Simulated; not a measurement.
# ZnS with Li replacing Zn, one structure, two calculations

Cell: a supercell of ZnS (space group P6_3mc) built from an entry of the Crystallography Open Database (COD), with the ions relaxed around the defect (PBE).

```yaml
crystal:
  lattice:
    - [7.64540, 0.00000, 0.00000]
    - [-5.73405, 9.93167, 0.00000]
    - [0.00000, 0.00000, 12.52000]
  atoms:
    - { symbol: Zn, position: [0.99913, 0.99900, 0.00343] }
    - { symbol: Zn, position: [0.99924, 0.33403, 0.00386] }
    - { symbol: Zn, position: [0.99960, 0.66625, 0.00125] }
    - { symbol: Zn, position: [0.50081, 0.00106, 0.00166] }
    - { symbol: Zn, position: [0.50202, 0.33426, 0.00387] }
    - { symbol: Zn, position: [0.49929, 0.66556, 0.00123] }
    - { symbol: Zn, position: [0.00244, 0.00350, 0.49979] }
    - { symbol: Zn, position: [0.00153, 0.33109, 0.49951] }
    - { symbol: Zn, position: [0.00035, 0.66693, 0.49855] }
    - { symbol: Zn, position: [0.50095, 0.00113, 0.49835] }
    - { symbol: Zn, position: [0.49520, 0.33128, 0.49941] }
    - { symbol: Zn, position: [0.49962, 0.66639, 0.49845] }
    - { symbol: Li, position: [0.16653, 0.22164, 0.25083] }
    - { symbol: Zn, position: [0.16179, 0.55081, 0.24778] }
    - { symbol: Zn, position: [0.16457, 0.89092, 0.24807] }
    - { symbol: Zn, position: [0.67078, 0.22770, 0.24678] }
    - { symbol: Zn, position: [0.66565, 0.55220, 0.24752] }
    - { symbol: Zn, position: [0.67047, 0.88947, 0.24791] }
    - { symbol: Zn, position: [0.33334, 0.11148, 0.75093] }
    - { symbol: Zn, position: [0.33274, 0.44379, 0.75075] }
    - { symbol: Zn, position: [0.33381, 0.77816, 0.75023] }
    - { symbol: Zn, position: [0.83380, 0.11144, 0.75092] }
    - { symbol: Zn, position: [0.83377, 0.44490, 0.75059] }
    - { symbol: Zn, position: [0.83261, 0.77708, 0.75036] }
    - { symbol: S, position: [0.99858, 0.99877, 0.18689] }
    - { symbol: S, position: [0.00049, 0.33273, 0.18708] }
    - { symbol: S, position: [0.00190, 0.66779, 0.18752] }
    - { symbol: S, position: [0.50070, 0.00076, 0.18807] }
    - { symbol: S, position: [0.49961, 0.33356, 0.18712] }
    - { symbol: S, position: [0.49839, 0.66569, 0.18766] }
    - { symbol: S, position: [0.99930, 0.99919, 0.68825] }
    - { symbol: S, position: [0.99945, 0.33358, 0.68788] }
    - { symbol: S, position: [0.00059, 0.66703, 0.68653] }
    - { symbol: S, position: [0.50033, 0.00038, 0.68668] }
    - { symbol: S, position: [0.50105, 0.33376, 0.68786] }
    - { symbol: S, position: [0.49936, 0.66624, 0.68659] }
    - { symbol: S, position: [0.16661, 0.22220, 0.43972] }
    - { symbol: S, position: [0.16582, 0.55488, 0.43711] }
    - { symbol: S, position: [0.16637, 0.88924, 0.43732] }
    - { symbol: S, position: [0.66745, 0.22327, 0.43697] }
    - { symbol: S, position: [0.66673, 0.55519, 0.43701] }
    - { symbol: S, position: [0.66714, 0.88888, 0.43728] }
    - { symbol: S, position: [0.33316, 0.11136, 0.93790] }
    - { symbol: S, position: [0.33275, 0.44388, 0.93745] }
    - { symbol: S, position: [0.33388, 0.77820, 0.93756] }
    - { symbol: S, position: [0.83375, 0.11132, 0.93777] }
    - { symbol: S, position: [0.83407, 0.44515, 0.93669] }
    - { symbol: S, position: [0.83246, 0.77690, 0.93703] }
```

Sites (sets of like atoms) are named by element and the number of their first atom in this list.

First run. The numbers come from a DFT calculation (PBE, plane waves and PAW, scalar-relativistic, 420 eV cutoff, Γ-centred 3×2×2 k-points, Fermi–Dirac smearing 0.01 eV, cell charge -1).

```json
{"site": "Zn1", "atom": "1", "V_zz (10²¹ V/m²)": "-2.02", "η": "0.16"}
{"site": "Zn2", "atom": "2", "V_zz (10²¹ V/m²)": "-2.17", "η": "0.26"}
{"site": "Zn4", "atom": "4", "V_zz (10²¹ V/m²)": "-0.54", "η": "0.93"}
{"site": "Zn5", "atom": "5", "V_zz (10²¹ V/m²)": "-2.18", "η": "0.27"}
{"site": "Li", "atom": "13", "V_zz (10²¹ V/m²)": "0.004", "η": "0.48"}
{"site": "Zn23", "atom": "23", "V_zz (10²¹ V/m²)": "-0.50", "η": "0.79"}
{"site": "S25", "atom": "25", "V_zz (10²¹ V/m²)": "-7.28", "η": "0.05"}
{"site": "S26", "atom": "26", "V_zz (10²¹ V/m²)": "-7.15", "η": "0.13"}
{"site": "S27", "atom": "27", "V_zz (10²¹ V/m²)": "0.91", "η": "0.22"}
{"site": "S29", "atom": "29", "V_zz (10²¹ V/m²)": "-7.18", "η": "0.11"}
{"site": "S32", "atom": "32", "V_zz (10²¹ V/m²)": "-0.55", "η": "0.18"}
{"site": "S34", "atom": "34", "V_zz (10²¹ V/m²)": "0.11", "η": "0.37"}
{"site": "S37", "atom": "37", "V_zz (10²¹ V/m²)": "-7.08", "η": "0.01"}
{"site": "S40", "atom": "40", "V_zz (10²¹ V/m²)": "0.42", "η": "0.83"}
```

Second run. The same atoms and settings, except that the functional is r2SCAN and the cutoff is 500 eV.

(1) What does the second run give?

Results:

(1) 

```csv
site,atom,V_zz,η,change of V_zz
Zn1,1,-2.09,0.15,-0.07
Zn2,2,-2.24,0.25,-0.07
Zn4,4,-0.56,0.92,-0.02
Zn5,5,-2.25,0.26,-0.07
Li,13,<0.005,–,0.00
Zn23,23,-0.50,0.82,0.00
S25,25,-6.98,0.05,+0.30
S26,26,-6.86,0.13,+0.29
S27,27,0.87,0.26,-0.04
S29,29,-6.89,0.11,+0.29
S32,32,-0.56,0.18,-0.01
S34,34,0.11,0.32,0.00
S37,37,-6.76,0.01,+0.32
S40,40,0.41,0.70,-0.01
```

The largest change of V_zz along a kept axis is on S37, from -7.08 to -6.76. In per cent, |V_zz| changes by -2 to +5 on Zn, -5 to +2 on S (all sites that start above 0.5). On S33, S36 (not in the table) the largest principal value lies along another axis in the second run, so the two V_zz can't be compared directly. The table leaves out 33 of the 47 sites, with |V_zz| up to 2.51; their tensors move by 0.06 at most along any direction. The statements above cover all sites.

The defect repeats with the cell of 48 atoms, so it feels its images: sites between two images don't show the values beside a lone defect, and zeros or small values of η there can come from the images' arrangement. S and Zn carry a gradient in the pure host already, so the values there aren't the defect's effect alone. A uniform background compensates the cell's charge.
For the second run: With these PAW files V_zz is typically within 2 to 3 % of all-electron values, but misses above 10 % occur on Zn.

Timing: of two timed runs behind this (inputs of 48 atoms), the shorter took 4 min of wall time and the longer 5.5 min, on 4 threads of Arm Neoverse V1. Launch command: `dft run input.yaml --threads 4 --pin off --max-ram 8192MiB --backend cpu --events-out ev --progress --plain --runs-dir out`. The machines were shared, so the times are rough. The program was a development build.
